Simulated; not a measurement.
A run of the program:

The input input.yaml:

```yaml
crystal:
  lattice:
    - [4.1681106533, 0.0, 0.0]
    - [-2.0840553266, 3.6096897115, 0.0]
    - [0.0, 0.0, 6.83999007]
  atoms:
    - { symbol: In, position: [0.3333333333, 0.6666666667, 0.00019625] }
    - { symbol: In, position: [0.6666666667, 0.3333333333, 0.50019625] }
    - { symbol: P, position: [0.3333333333, 0.6666666667, 0.37480475] }
    - { symbol: P, position: [0.6666666667, 0.3333333333, 0.87480475] }
hamiltonian:
  xc: { exchange: pbesol, correlation: pbesol, exx: { coeff: 0.25 } }
  pseudopotentials: { kind: paw }
kpoints:
  mp_grid: { grid: [4, 4, 2] }
  band_path:
    path:
      - [[0.0, 0.0, 0.0], [0.5, 0.0, 0.0], [0.3333333333, 0.3333333333, 0.0], [0.0, 0.0, 0.0], [0.0, 0.0, 0.5], [0.5, 0.0, 0.5], [0.3333333333, 0.3333333333, 0.5], [0.0, 0.0, 0.5]]
      - [[0.5, 0.0, 0.5], [0.5, 0.0, 0.0]]
      - [[0.3333333333, 0.3333333333, 0.0], [0.3333333333, 0.3333333333, 0.5]]
    npoints: 4
scf:
  occupations: { method: fermi_dirac, width: 0.05 }
  n_extra_bands: 10
output:
  forces: true
  stress: true
  eigenvalues: true
  fatbands: false
```

Potentials or basis: built-in PAW.

The run is started by

```console
$ dft run input.yaml --threads 2 --pin off --max-ram 5632MiB --backend cpu --events-out ev --progress --plain --runs-dir out
```

Hardware: 2 threads of Intel(R) Xeon(R) Processor @ 2.50GHz (Skylake/Cascade Lake) (shared host).

Problem. How long does it take, and how much memory?

Solution. Run time: 7.1 min on 2 threads of Intel(R) Xeon(R) Processor @ 2.50GHz (Skylake/Cascade Lake), with other jobs on the host, peak memory 0.95 GiB. Counts: scf iterations 15, plane waves 1985, k points 8, bands 28.
